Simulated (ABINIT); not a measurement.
Crystal: NbIr.

```
Ir Nb
1.0
     2.85035    0.00000    0.00000
     0.00000    2.85035    0.00000
     0.00000    0.00000    3.86100
Ir Nb
1 1
Direct
  0.00000 0.00000 0.00000
  0.50000 0.50000 0.50000
```

- Program: ABINIT 10.8.3 (patched build)
- Task: single point
- Functional: PBE
- Potentials or basis: JTH PAW PBE v2.0
- Cutoff: 435 eV
- k mesh: 9 × 9 × 7
- Occupations: fermi-dirac, width 0.05 eV
- Spin: no spin polarisation

On this cell: pressure 5.7 GPa; largest force under 0.003 eV/Å; band gap on the k mesh none (metal or under the smearing width).

The same run follows on a disturbed copy (atoms moved at random, drawn with an rms of 0.05 Å):

```
CELL_PARAMETERS angstrom
2.85035 0.00000 0.00000
0.00000 2.85035 0.00000
0.00000 0.00000 3.86100
ATOMIC_POSITIONS crystal
Ir 0.00211 0.99702 0.99892
Nb 0.50037 0.51114 0.49203
```

What does the disturbed cell give?

The energy (extrapolated to zero smearing) moves by +3.9 meV/atom; pressure 5.9 GPa; largest force 0.343 eV/Å; band gap on the k mesh none (metal or under the smearing width).

Forces in eV/Å, atoms in the order of the input:
```
Ir  -0.027  0.211 -0.269
Nb   0.027 -0.211  0.269
```

Stress tensor (GPa, compression positive):
```
 5.18 -0.01  0.02
-0.01  5.13 -0.18
 0.02 -0.18  7.32
```

Of two timed runs behind this (PBE single point; inputs of 2 atoms), the shorter took 7.9 s of wall time and the longer 27 s, on 4 MPI ranks of Arm Neoverse V2. Launch command: `mpirun --bind-to none -np 4 abinit run.abi > log 2>&1`. The hosts were shared with other jobs, which can slow a run.
